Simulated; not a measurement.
**Nb3Au under changes of volume**

One of the cells (17.729 Å³/atom); the others are scaled copies at fixed shape and fractional positions:

```
Au Nb
1.0
     5.21500    0.00000    0.00000
     0.00000    5.21500    0.00000
     0.00000    0.00000    5.21500
Au Nb
2 6
Direct
  0.50000 0.50000 0.50000
  0.00000 0.00000 0.00000
  0.00000 0.50000 0.25000
  0.00000 0.50000 0.75000
  0.50000 0.25000 0.00000
  0.75000 0.00000 0.50000
  0.50000 0.75000 0.00000
  0.25000 0.00000 0.50000
```

- Program: an electronic-structure code
- Functional: r2SCAN
- Potentials or basis: built-in PAW
- Cutoff: 500 eV (not typed: the program's choice for these potentials)
- k mesh: 5 × 5 × 5
- Occupations: fermi-dirac, width 0.05 eV
- Spin: no spin polarisation

```csv
volume (Å³/atom),energy over the lowest point (meV/atom),pressure (GPa)
16.665,46.47,14.3
17.019,20.77,9.3
17.374,?,?
17.729,0.00,0.7
18.083,2.87,-3.0
18.438,13.40,-6.3
18.792,30.84,-9.3
```

Question: What does the run at 17.374 Å³/atom give?

Answer: Energy over the lowest point 5.64 meV/atom; pressure 4.7 GPa.

Worked out: A Birch-Murnaghan fit of order 3 (a polynomial in V^(-2/3)) to the other rows has its minimum at 17.78 Å³/atom with B0 = V·E''(V) = 190 GPa and B' = 4.4. It gives 5.63 meV/atom at 17.374 Å³/atom, against the run's 5.64, and -dE/dV = 4.6 GPa, against 4.7.

Energies are extrapolated to zero smearing.

Caveats: the PAW data sets come from PBE, with cores solved anew for the run's functional, which leaves a small shift of forces and pressure.

Run times: 7 timed runs behind this (r2SCAN single point; inputs of 8 atoms) took 4.3 to 6.2 s of wall time each (median 4.8 s), on 4 threads of Arm Neoverse V1. Launch command: `dft run input.yaml --threads 4 --pin off --max-ram 11264MiB --backend cpu --events-out ev --progress --plain --runs-dir out`. The hosts were shared, so the times are rough. The program was a development build.
